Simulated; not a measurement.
## Mg on an In site in InP

Theory: DFT PBE, scalar-relativistic, plane waves, PAW. Settings: 420 eV cutoff, 2×2×2 k-mesh, Gaussian smearing of 0.02 eV, collinear spin in charge 0 alone.

Host crystal, relaxed:

```
CELL_PARAMETERS angstrom
0.00000 2.97989 2.97989
2.97989 0.00000 2.97989
2.97989 2.97989 0.00000
ATOMIC_POSITIONS crystal
In 0.00000 0.00000 0.00000
P 0.75000 0.75000 0.75000
```

Supercell of 54 atoms, rows in host cell vectors: 0 0 -3; 0 -3 0; -3 0 0. Atoms relax at the host's cell from a start displaced at random by 0.06 Å near the defect, so other minima may exist. The cell is small, so energies carry finite-size errors of tenths of an eV. The host's Kohn–Sham gap is 0.44 eV.

Starting moments were lost in some runs.

Defect: Mg on an In site, charge -1.

Command:

```bash
dft run input.yaml --threads 8 --pin off --max-ram 20480MiB --backend cpu --events-out ev --progress --plain --runs-dir out
```

The input:

```yaml
crystal:
  lattice:
    - [-8.9396821596, -8.9396821596, 0.0]
    - [-8.9396821596, 0.0, -8.9396821596]
    - [0.0, -8.9396821596, -8.9396821596]
  atoms:
    - { symbol: Mg, position: [0.3349423133, 0.3289761452, 0.6681402405] }
    - { symbol: In, position: [0.000468549, 0.3345318461, 0.6684231306] }
    - { symbol: In, position: [0.6632851043, 0.3344997477, 0.6684489067] }
    - { symbol: In, position: [0.3347703176, 0.0002415511, 0.6682572014] }
    - { symbol: In, position: [-0.0001181664, -0.0003320873, 0.6672046516] }
    - { symbol: In, position: [0.6632073086, 0.0003174005, 0.6683269177] }
    - { symbol: In, position: [0.3347709263, 0.6628613673, 0.6684884208] }
    - { symbol: In, position: [0.0004418734, 0.6629130322, 0.6685396566] }
    - { symbol: In, position: [0.6664422434, 0.6663095063, 0.6673648672] }
    - { symbol: In, position: [0.3346993355, 0.3345527469, 0.3341522152] }
    - { symbol: In, position: [-0.000351962, 0.3333531219, 0.3335868444] }
    - { symbol: In, position: [0.6631922235, 0.3344519411, 0.3341007673] }
    - { symbol: In, position: [0.3335348068, -0.0005585725, 0.3335115432] }
    - { symbol: In, position: [-5.98796e-05, -0.0004645127, 0.3335219037] }
    - { symbol: In, position: [0.6660988269, 0.0002096992, 0.3339658054] }
    - { symbol: In, position: [0.3348102146, 0.662680812, 0.3342490154] }
    - { symbol: In, position: [0.0005317411, 0.6658809149, 0.3340307979] }
    - { symbol: In, position: [0.6660828654, 0.6659649029, 0.3340478628] }
    - { symbol: In, position: [0.3347299972, 0.3346168207, 0.9969630523] }
    - { symbol: In, position: [0.0002485477, 0.3346435367, 0.9969080937] }
    - { symbol: In, position: [0.6664412592, 0.3335743388, 1.0001315523] }
    - { symbol: In, position: [0.334626371, 0.0002655955, 0.9970009251] }
    - { symbol: In, position: [0.0004514697, 0.0002513547, 0.9997631353] }
    - { symbol: In, position: [0.66606666, 0.0002787395, 0.9997860303] }
    - { symbol: In, position: [0.3337985697, 0.6663382247, 1.0001330695] }
    - { symbol: In, position: [0.0004544152, 0.6658533381, 0.9997961857] }
    - { symbol: In, position: [0.6663612053, 0.666368921, 1.0000579584] }
    - { symbol: P, position: [0.4136284116, 0.411091133, 0.423706375] }
    - { symbol: P, position: [0.0835951759, 0.415840498, 0.4174132898] }
    - { symbol: P, position: [0.7494419858, 0.4158847073, 0.4174831014] }
    - { symbol: P, position: [0.4160445859, 0.0834981732, 0.4172348486] }
    - { symbol: P, position: [0.083233727, 0.0830942488, 0.4169575947] }
    - { symbol: P, position: [0.7496590769, 0.0834179752, 0.4172936967] }
    - { symbol: P, position: [0.4159935152, 0.7492708164, 0.4174832053] }
    - { symbol: P, position: [0.0837399578, 0.7492916676, 0.4174968299] }
    - { symbol: P, position: [0.749983555, 0.7497438263, 0.4168776355] }
    - { symbol: P, position: [0.4163031654, 0.4163164762, 0.0839501185] }
    - { symbol: P, position: [0.0836331039, 0.4158676024, 0.0834205508] }
    - { symbol: P, position: [0.7499989627, 0.416329011, 0.0839223219] }
    - { symbol: P, position: [0.4160210847, 0.0835967719, 0.0833236117] }
    - { symbol: P, position: [0.0835946293, 0.083590677, 0.0833309383] }
    - { symbol: P, position: [0.7499582641, 0.0831378725, 0.0835130496] }
    - { symbol: P, position: [0.4162871088, 0.7500192527, 0.0840035327] }
    - { symbol: P, position: [0.0832817327, 0.7497697771, 0.0835595048] }
    - { symbol: P, position: [0.7499603913, 0.7497991438, 0.0835613407] }
    - { symbol: P, position: [0.4147461457, 0.4157886741, 0.7501651286] }
    - { symbol: P, position: [0.0873670709, 0.4137524219, 0.7501233008] }
    - { symbol: P, position: [0.7501263751, 0.4163270961, 0.750084019] }
    - { symbol: P, position: [0.414842096, 0.0904359943, 0.7482590136] }
    - { symbol: P, position: [0.0836976703, 0.0835573494, 0.7497200788] }
    - { symbol: P, position: [0.7496447998, 0.0835481139, 0.7497346405] }
    - { symbol: P, position: [0.4163245972, 0.7500364211, 0.7500500376] }
    - { symbol: P, position: [0.083691378, 0.749471187, 0.7497709138] }
    - { symbol: P, position: [0.7501783739, 0.7500867531, 0.7499983664] }
  host:
    lattice:
      - [0.0, 2.9798940532, 2.9798940532]
      - [2.9798940532, 0.0, 2.9798940532]
      - [2.9798940532, 2.9798940532, 0.0]
    atoms:
      - { symbol: In, position: [0.0, 0.0, 0.0] }
      - { symbol: P, position: [0.75, 0.75, 0.75] }
total_charge: -1
basis:
  ecutwfc: 420
  xc_grid: 2
kpoints:
  mp_grid: { grid: [2, 2, 2], shift: [0.0, 0.0, 0.0] }
hamiltonian:
  xc: pbe
scf:
  occupations: { method: gaussian, width: 0.02 }
output:
  forces: true
  stress: false
  eigenvalues: true
  charged_corrections:
    defect_position: [0.33333333, 0.33333333, 0.66666667]
    epsilon: [[15.0788, 0.0, 0.0], [0.0, 15.0788, 0.0], [0.0, 0.0, 15.0788]]
  write_density: true
  write_potential: true
  elf: true
  volumetric_format: npy
relax:
  adjacent_minimum: "off"
  f_tol: 0.025
  max_steps: 45
```

From the output:

```
Warning: RAYON_NUM_THREADS=8 ignored (pool sized by the plan → 8); use --threads N
Crystal: 54 atoms, lattice volume = 1428.882 Å³
Basis set: ecut = 420 eV, 27941 PW (Γ), exchange–correlation on 180×180×180 points (8 copies of the dense FFT grid, shifted against one another)
Bands: 296, of which v1, the nominal top of the filled ones, is band 242 counted from 1 (241 counted from 0)
Symmetry: 1 space group operations
Space group: P1 (ITA 1), of the structure as read, at distance tolerance 1.1e-4 Å
k-points: 8
relax step   1: F+E_penalty+E_count = -167877.51082800 eV  Δ(F+E_penalty+E_count) = +0.000e0 eV  max|allowed force component| = 4.136e-1 eV/Å  Δτ_max = 0.0000 Å
relax step   2: F+E_penalty+E_count = -167877.53883480 eV  Δ(F+E_penalty+E_count) = -2.801e-2 eV  max|allowed force component| = 1.473e-1 eV/Å  Δτ_max = 0.0696 Å
relax step   3: F+E_penalty+E_count = -167877.54487527 eV  Δ(F+E_penalty+E_count) = -6.040e-3 eV  max|allowed force component| = 4.150e-3 eV/Å  Δτ_max = 0.0264 Å
relax step   4: F+E_penalty+E_count = -167877.54487547 eV  Δ(F+E_penalty+E_count) = -2.047e-7 eV  max|allowed force component| = 4.103e-3 eV/Å  Δτ_max = 0.0000 Å
SCF converged after 3 iterations
Free energy (F): -167877.544875 eV
E sigma→0 (E₀):  -167877.544875 eV
Fermi energy:    6.524631 eV
```

The relaxation gained 0.03 eV in 4 steps. Time: 64 s on 8 threads of AMD EPYC 9R45 96-Core Processor (Zen 5), with other jobs on the host, peak memory 14 GiB.